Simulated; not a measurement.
Trial structure of SnF3, not yet relaxed:

```cif
data_structure
_symmetry_space_group_name_H-M 'P3m1'
_symmetry_Int_Tables_number 156
_cell_length_a 4.9424
_cell_length_b 4.9424
_cell_length_c 3.6036
_cell_angle_alpha 90.000
_cell_angle_beta 90.000
_cell_angle_gamma 120.000
_cell_volume 76.23
loop_
_atom_site_label
_atom_site_type_symbol
_atom_site_symmetry_multiplicity
_atom_site_Wyckoff_symbol
_atom_site_fract_x
_atom_site_fract_y
_atom_site_fract_z
_atom_site_occupancy
Sn1 Sn 1 b 0.33333 0.66667 0.27996 1
F1 F 1 c 0.66667 0.33333 0.48595 1
F2 F 1 a 0.00000 0.00000 0.67104 1
F3 F 1 a 0.00000 0.00000 0.04230 1
```

Theory: DFT PBE, scalar-relativistic, plane waves, PAW. Plane waves to 420 eV, a k mesh through Γ of 6×6×6 on the computed 4-atom cell and Gaussian smearing (0.10 eV); no spin polarisation.

Formation energies are uncorrected and refer to the elements' standard structures at the same level (F₂ as a molecule). The references include grey tin.

Q: Estimate its pressure, forces and energy as it stands.

A: The pressure is 4.0 GPa (the mean over three directions, positive in compression), the largest force is 10.31 eV/Å, and the energy is −0.35 eV/atom against the elements. The shortest distance is 1.34 Å.

Q: Is it a good guess?

A: A poor one: relaxing gains about 1.5 eV/atom (the start's value is from the coarse mesh, so the gain is rough) in 56 ionic steps and ends at −1.86 eV/atom on the finer mesh. The symmetry goes from P3m1 (No. 156) to P-6m2 (No. 187). The volume per atom grows by 3.3 %, from 19.1 to 19.7 Å³. The shortest distance goes from 1.34 Å (F–F) to 2.17 Å (Sn–F). Conventional cell: a = 3.766 Å, c = 6.407 Å. Around Sn lie 3 F at 2.17 Å and 6 F at 2.52 Å; around F on a site of symmetry -6m2 lie 3 Sn at 2.17 Å and 6 F at 2.52 Å; F on a site of symmetry 3m is surrounded by 3 Sn at 2.52 Å and 4 F at 2.52–2.53 Å.

The last run used a 12×12×8 mesh (in the run's order of axes) for its 4-atom cell and Gaussian smearing of 0.10 eV. Weakly bound directions are ill-defined at this level, which has no dispersion term. An odd number of electrons in the primitive cell allows no gap without spin; a larger cell or a magnetic state could open one. The relaxation can't lower the symmetry of the start, and the grade says only how near the guess is to its own end. Symmetry constrained the relaxation, so the result can be a saddle point. Another cell of SnF3 relaxed alike, in Fm-3m (a measured cell (COD)), lies 0.55 eV/atom lower, so this cell isn't the stable form at this level.

Wall time of the runs, where recorded: PBE single point (4 atoms), 4.8 s; PBE cell relaxation (4 runs, 4 to 8 atoms), 12 s to 6 min each. They ran on one thread of AMD EPYC 7R43 (Zen 3). Launch command: `dft run input.yaml --threads 1 --pin off --max-ram 2560MiB --backend cpu --events-out ev --progress --plain --runs-dir out`. The times give a sense of scale, and aren't a controlled comparison. The hosts were shared, so the times are rough. The program was a development build.
